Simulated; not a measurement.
## Band structure of NiHg

```yaml
crystal:
  lattice:
    - [3.10170, 0.00000, 0.00000]
    - [0.00000, 3.10170, 0.00000]
    - [0.00000, 0.00000, 3.25815]
  atoms:
    - { symbol: Ni, position: [0.50000, 0.50000, 0.50000] }
    - { symbol: Hg, position: [0.00000, 0.00000, 0.00000] }
```

Atom numbers follow the list: Ni1, Hg2.

The cell is the one relaxed in the Materials Project (mp-1057320), not relaxed further here; entries there can be hypothetical.

Spin polarisation is left out, and whether a magnetic state lies lower isn't shown here.

No spin–orbit coupling, which matters for the heavy atoms here.

Level of theory: DFT, r2SCAN, all-electron LAPW, scalar-relativistic.

Settings: a Γ-centred 11×11×10 k mesh, Fermi–Dirac smearing of 0.05 eV, basis error target 0.25 meV/atom, no spin polarisation.

Points in fractions of the reciprocal vectors of this cell: Γ (0, 0, 0), X (0, 0.5, 0), M (0.5, 0.5, 0), Z (0, 0, 0.5), R (0, 0.5, 0.5), A (0.5, 0.5, 0.5). The path joins them by straight lines in the order Γ–X–M–Γ–Z–R–A–Z–X; legs that retrace an earlier one aren't tabulated. Energies are in eV from the Fermi level.

Task: Metal or insulator at this level of theory?

Result: No gap opens: metallic or semimetallic.

Task: Tabulate bands 27 to 34, counted from the lowest band of the run, along the path.

Result: 
```tsv
k (1/Å)	point	band 27	band 28	band 29	band 30	band 31	band 32	band 33	band 34
0.00	Γ	-1.49	-1.39	-0.67	-0.66	-0.66	5.29	6.87	6.87
0.25		-1.50	-1.41	-0.83	-0.79	-0.70	4.92	5.88	7.41
0.51		-1.62	-1.48	-1.14	-1.04	-0.78	1.99	7.41	8.87
0.76		-2.45	-1.75	-1.40	-1.26	-0.87	0.12	9.51	10.95
1.01	X	-4.37	-1.82	-1.49	-1.34	-0.90	-0.18	11.41	12.42
1.27		-4.34	-1.69	-1.35	-1.27	-0.87	-0.17	9.77	10.74
1.52		-3.30	-1.41	-1.12	-1.05	-0.79	-0.16	6.36	7.85
1.77		-1.98	-1.14	-0.99	-0.78	-0.72	-0.23	3.49	5.58
2.03	M	-1.11	-1.01	-1.01	-0.68	-0.68	-0.51	2.18	4.61
2.38		-1.74	-1.23	-1.15	-0.91	-0.69	0.68	3.18	6.98
2.74		-1.56	-1.38	-1.31	-1.18	-0.69	2.99	3.88	8.93
3.10		-1.47	-1.44	-0.97	-0.92	-0.67	5.29	5.49	6.40
3.46	Γ	-1.49	-1.39	-0.67	-0.66	-0.66	5.29	6.87	6.87
3.70		-1.55	-1.41	-0.78	-0.78	-0.69	3.59	7.36	7.36
3.94		-1.68	-1.62	-1.02	-1.02	-0.76	1.02	8.70	8.70
4.18		-2.95	-1.81	-1.23	-1.23	-0.83	-0.30	10.61	10.61
4.42	Z	-5.01	-1.87	-1.31	-1.31	-0.85	-0.48	12.34	12.34
4.68		-4.64	-1.76	-1.26	-1.20	-0.83	-0.46	9.45	10.39
4.93		-3.52	-1.50	-1.16	-0.95	-0.78	-0.41	6.00	7.45
5.18		-2.20	-1.27	-1.15	-0.74	-0.72	-0.42	3.14	5.11
5.44	R	-1.35	-1.29	-1.25	-0.70	-0.65	-0.59	1.88	4.10
5.69		-1.79	-1.77	-1.19	-0.59	0.21	0.24	1.87	4.13
5.94		-2.21	-2.18	-0.93	-0.58	1.75	1.81	1.87	4.30
6.19		-2.44	-2.40	-0.67	-0.55	2.02	3.62	3.74	4.78
6.45	A	-2.47	-2.47	-0.60	-0.49	2.27	5.10	5.10	5.43
6.81		-2.42	-2.09	-0.68	-0.67	1.42	2.50	4.83	5.81
7.16		-2.77	-1.59	-1.15	-0.81	0.05	0.28	6.35	7.72
7.52		-4.22	-1.65	-1.36	-0.93	-0.83	-0.39	9.12	10.47
7.88	Z	-5.01	-1.87	-1.31	-1.31	-0.85	-0.48	12.34	12.34
8.23		-2.79	-1.72	-1.22	-1.17	-0.79	-0.15	8.04	10.93
8.58		-1.73	-1.43	-1.37	-1.08	-0.68	2.36	3.53	10.25
8.93		-2.37	-1.68	-1.35	-1.19	-0.82	0.26	7.10	11.21
9.28	X	-4.37	-1.82	-1.49	-1.34	-0.90	-0.18	11.41	12.42
```

Run time: the run behind this (2 atoms in its input) took 86 s of wall time on one thread (processor not recorded). The program was a development build.
